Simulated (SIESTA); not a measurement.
Crystal: CrN.

```xyz
4
Lattice="2.9323 0.0000 0.0000 0.0000 2.9323 0.0000 0.0000 0.0000 4.1347" Properties=species:S:1:pos:R:3 pbc="T T T"
Cr    1.4662    0.0000    1.1159
Cr    0.0000    1.4662    3.0188
N     0.0000    1.4662    0.9716
N     1.4662    0.0000    3.1630
```

The cell is a database's computed one.

```yaml
Program: SIESTA 5.4.2
Task: single point
Functional: PBEsol
Potentials_or_basis: PseudoDojo 0.4 standard (PBEsol files)
Basis: DZP (energy shift 0.003 Ry; two zetas on semicore shells)
Grid_cutoff: 800 Ry
Energy_shift: 0.003 Ry
k_mesh: 9 × 9 × 7
Occupations: fermi-dirac, width 0.05 eV
Spin: collinear spin, ferromagnetic start
Starting_moments: "[3.0, 3.0, 0.0, 0.0] μB"
```

On this cell: pressure -10.5 GPa; largest force 0.319 eV/Å; net moment 4.61 μB per cell; site moments Cr +2.40; N -0.09 μB; band gap on the k mesh none (metal or under the smearing width).

The same run follows on a disturbed copy (atoms moved at random, drawn with an rms of 0.05 Å):

```
CELL_PARAMETERS angstrom
2.93230 0.00000 0.00000
0.00000 2.93230 0.00000
0.00000 0.00000 4.13465
ATOMIC_POSITIONS crystal
Cr 0.50293 0.00123 0.27664
Cr 0.00934 0.51094 0.72129
N 0.99789 0.50757 0.23639
N 0.49911 0.98191 0.75662
```

Problem. What does the disturbed cell give?

Solution. The energy (extrapolated to zero smearing) moves by +10.5 meV/atom; pressure -11.0 GPa; largest force 0.660 eV/Å; net moment 4.32 μB per cell; site moments Cr +2.28, +2.26; N -0.11 μB; band gap on the k mesh none (metal or under the smearing width).

Forces on the atoms (eV/Å):
```
Cr  -0.020  0.114 -0.622
Cr  -0.104 -0.298  0.580
N    0.037 -0.235  0.006
N    0.088  0.421  0.037
```

Stress tensor (GPa, compression positive):
```
-11.54   0.53  -0.21
  0.53 -11.55  -0.17
 -0.21  -0.17  -9.93
```

Caveats: the basis of atomic orbitals isn't converged, which shifts pressures, moduli and gaps; only a ferromagnetic start was run, and an antiferromagnetic order may lie lower in energy.

Timing: of two timed runs behind this (PBEsol single point; inputs of 4 atoms), the shorter took 6.2 min of wall time and the longer 6.9 min, on one thread of Intel Xeon Platinum 8488C (Sapphire Rapids). Launch command of the longer: `siesta < CrN.fdf > CrN.out 2>&1`. The hosts were shared with other jobs, which can slow a run.
